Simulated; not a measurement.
A run of the program is set up as follows.

input

```
crystal:
  lattice:
    - [3.192, 0.0, 0.0]
    - [0.0, 3.192, 0.0]
    - [0.0, 0.0, 3.192]
  atoms:
    - { symbol: Pt, position: [0.0, 0.0, 0.0] }
    - { symbol: Ti, position: [0.5, 0.5, 0.5] }
hamiltonian:
  xc:
    exchange: hjs_pbesol
    correlation: pbesol
    exx: { coeff: 0.25, omega: 0.207 }
  pseudopotentials: { kind: paw }
kpoints:
  mp_grid: { grid: [4, 4, 4] }
  band_path:
    path:
      - [[0.0, 0.0, 0.0], [0.0, 0.5, 0.0], [0.5, 0.5, 0.0], [0.0, 0.0, 0.0], [0.5, 0.5, 0.5], [0.0, 0.5, 0.0]]
      - [[0.5, 0.5, 0.0], [0.5, 0.5, 0.5]]
    npoints: 4
scf:
  occupations: { method: fermi_dirac, width: 0.05 }
  n_extra_bands: 6
output:
  forces: true
  stress: true
  eigenvalues: true
  fatbands: false
```

Q: What does it give for the band gap on the k mesh?

A: None (metal or under the smearing width).

Q: Estimate the pressure.

A: -10.5 GPa.

Levels at the corners of the path, in eV from the Fermi level:
```tsv
point	band 14	band 15	band 16	band 17	band 18	band 19
Γ	-3.64	1.11	1.11	2.52	2.52	2.52
X	-2.99	-1.03	-0.83	0.15	0.15	1.50
M	-1.25	-0.35	-0.35	1.55	2.72	2.72
Γ	-3.64	1.11	1.11	2.52	2.52	2.52
R	-2.58	-2.04	-2.04	2.85	2.85	4.62
X	-2.99	-1.03	-0.83	0.15	0.15	1.50
M	-1.25	-0.35	-0.35	1.55	2.72	2.72
R	-2.58	-2.04	-2.04	2.85	2.85	4.62
```

Caveat: the k mesh is coarse (spacing up to 0.49 Å⁻¹), so the values aren't converged, least of all with exact exchange; spin-orbit coupling is left out, which moves the levels of the heavy elements; the PAW data sets come from PBE, with cores solved anew for the run's functional, which leaves a small shift of forces and pressure; the thresholds are loose for stress.

Run time: the HSEsol band structure behind this (2 atoms in its input) took 17 s of wall time on one NVIDIA H100 GPU, with 2 threads of AMD EPYC 7R13 (Zen 3). The host was shared, so the time is rough. The program was a development build.
